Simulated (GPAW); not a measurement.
GaN:

```xyz
4
Lattice="3.1800 0.0000 0.0000 -1.5900 2.7540 0.0000 0.0000 0.0000 5.1660" Properties=species:S:1:pos:R:3 pbc="T T T"
Ga    1.5900    0.9180    2.5830
Ga    0.0000    1.8360    0.0000
N     1.5900    0.9180    4.5203
N     0.0000    1.8360    1.9373
```

- Program: GPAW 26.7.0
- Task: relaxation of cell and atoms
- Functional: TASK
- Potentials or basis: GPAW PAW data sets (gpaw-data 1.2.1)
- Cutoff: 800 eV
- Basis: pw
- k mesh: 7 × 7 × 4
- Occupations: fermi-dirac, width 0.05 eV
- Spin: no spin polarisation

At the start: pressure 13.8 GPa; volume 11.31 Å³/atom.

**Question.** How do energy, volume and symmetry change on relaxing?

**Answer.** Over 23 steps the energy falls by 30.9 meV/atom and the volume is 12.01 Å³/atom (+6.2 %); space group P6_3mc (No. 186, to 0.05 Å).

The path:
```csv
step,energy change (eV),largest force (eV/Å),pressure (GPa),volume (Å³)
1,0.0000,0.1951,13.82,45.24
2,-0.0290,0.1213,11.95,45.57
3,-0.0715,0.0140,8.60,46.20
4,-0.1075,0.0752,4.41,47.06
5,-0.1230,0.1037,0.10,48.05
6,-0.1158,0.0372,-3.49,48.96
7,-0.1163,0.0347,-3.40,48.94
8,-0.1172,0.0298,-3.22,48.89
9,-0.1185,0.0229,-2.96,48.82
10,-0.1199,0.0147,-2.61,48.73
11,-0.1213,0.0061,-2.19,48.62
12,-0.1225,0.0042,-1.71,48.49
13,-0.1235,0.0121,-1.17,48.36
14,-0.1238,0.0173,-0.54,48.20
15,-0.1237,0.0154,0.19,48.02
16,-0.1237,0.0150,0.19,48.02
17,-0.1237,0.0142,0.18,48.02
18,-0.1237,0.0130,0.18,48.02
19,-0.1238,0.0114,0.17,48.03
20,-0.1238,0.0096,0.16,48.03
21,-0.1238,0.0075,0.15,48.03
22,-0.1238,0.0053,0.14,48.03
23,-0.1238,0.0028,0.12,48.04
```

Final structure:
```yaml
crystal:
  lattice:
    - [3.24389, 0.00000, 0.00000]
    - [-1.62195, 2.80929, 0.00000]
    - [0.00000, 0.00000, 5.27139]
  atoms:
    - { symbol: Ga, position: [0.66667, 0.33333, 0.49890] }
    - { symbol: Ga, position: [0.33333, 0.66667, 0.99890] }
    - { symbol: N, position: [0.66667, 0.33333, 0.87614] }
    - { symbol: N, position: [0.33333, 0.66667, 0.37606] }
```

Caveat: the data sets keep Ga 3d, Li 1s and Be 1s frozen, and some such compounds lay over 1.5 % in volume off other programs; the real-space grid changes only in steps as the cell moves; the PAW data sets were made with another functional, which shifts forces and pressure a little.

Run time: the TASK cell relaxation behind this (4 atoms in its input) took 30 min (wall time) on one thread of Intel Xeon Platinum 8488C (Sapphire Rapids). The host was shared with other jobs, which can slow a run.
